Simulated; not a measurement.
## How much do the gradients of Na3VSO3 depend on the method?

Cell: a Materials Project structure (computed, not necessarily an observed phase).

```cif
data_Na3VSO3
_symmetry_space_group_name_H-M 'R3c:H'
_symmetry_Int_Tables_number 161
_cell_length_a 8.6648
_cell_length_b 8.6648
_cell_length_c 12.3765
_cell_angle_alpha 90.000
_cell_angle_beta 90.000
_cell_angle_gamma 120.000
loop_
_atom_site_label
_atom_site_type_symbol
_atom_site_symmetry_multiplicity
_atom_site_Wyckoff_symbol
_atom_site_fract_x
_atom_site_fract_y
_atom_site_fract_z
Na Na 18 b 0.3073 0.3054 0.3992
V V 6 a 0.0000 0.0000 0.6816
S S 6 a 0.0000 0.0000 0.4999
O O 18 b 0.8123 0.8089 0.7250
```

One atom of each set is listed; the run and its k-mesh use a cell of 16 atoms with edges of 6.48, 6.48, 6.48 Å.

First run. All values are calculated (DFT, PBE, plane waves and PAW, scalar-relativistic, 420 eV cutoff, Γ-centred 4×4×4 k-points, Fermi–Dirac smearing 0.02 eV), not measured.

```
site  V_zz (10²¹ V/m²)     η
  Na             -1.13  0.14
   V              4.38  0.00
   S              4.50  0.00
   O             -1.45  0.71
```

Second run. The same atoms and settings, except that the functional is r2SCAN and the cutoff is 500 eV.

Task: Given the first result, estimate the second.

Result: 

| site | V_zz | η | change of V_zz |
| --- | --- | --- | --- |
| Na | -1.17 | 0.16 | -0.04 |
| V | 4.42 | 0.00 | +0.04 |
| S | 4.81 | 0.00 | +0.31 |
| O | -1.59 | 0.74 | -0.14 |

The largest change of V_zz is on S, from 4.50 to 4.81. In per cent, |V_zz| changes by +4 on Na, +1 on V, +7 on S, +10 on O (all sites that start above 0.5).

For the first run: The largest force is 0.8 eV/Å, so the atoms aren't at the calculated equilibrium and relaxing them would move these values.
For the second run: At this cell the principal stresses reach 5 GPa in size with r2SCAN, which can matter for small gradients. The largest force is 1.2 eV/Å, so the atoms aren't at the calculated equilibrium and relaxing them would move these values.

Time and hardware: of two timed runs behind this (inputs of 16 atoms), the shorter needed 38 s of wall time and the longer 72 s, on one thread of Arm Neoverse V1. Launch command: `dft run input.yaml --threads 1 --pin off --max-ram 2560MiB --backend cpu --events-out ev --progress --plain --runs-dir out`. The hosts were shared, so the times are rough. The program was a development build.
